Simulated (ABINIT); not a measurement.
Input of an ABINIT 10.8.3 (patched build) run:

run.abi

```
pp_dirpath "./"
pseudos "In.upf, As.upf"

acell 3*1.0
rprim
     8.1473646477     0.0000000000     0.0000000000
    -4.0736823240     7.0558247588     0.0000000000
     0.0000000000     0.0000000000    13.3958633024
ntypat 2
znucl 49 33
natom 4
typat 1 1 2 2
xcart
    -0.0000000005     4.7038831728     0.0078786430
     4.0736823242     2.3519415860     6.7058102942
    -0.0000000005     4.7038831728     5.0222680270
     4.0736823242     2.3519415860    11.7201996782

ecut 44.0

kptopt 1
ngkpt 5 5 3
nshiftk 1
shiftk 0.0 0.0 0.0

ixc 7

nband 53
occopt 3
tsmear 0.05 eV

nstep 100
tolvrs 1.0e-10

iomode 3
prtwf 0
prtden 0
prteig 0
prtebands 0
```

Potentials or basis: PseudoDojo NC SR LDA v0.4 stringent.

Launch:

```sh
$ mpirun --bind-to none -np 4 abinit run.abi > log 2>&1
```

(1) What does it give for the pressure?

(2) Predict the largest force.

Results:

(1) -8.2 GPa.

(2) 0.015 eV/Å.

Cost: the LDA single point behind this (4 atoms in its input) took 88 s of wall time on 4 MPI ranks of Intel Xeon Platinum 8559C (Emerald Rapids). The host was shared with other jobs, which can slow a run.
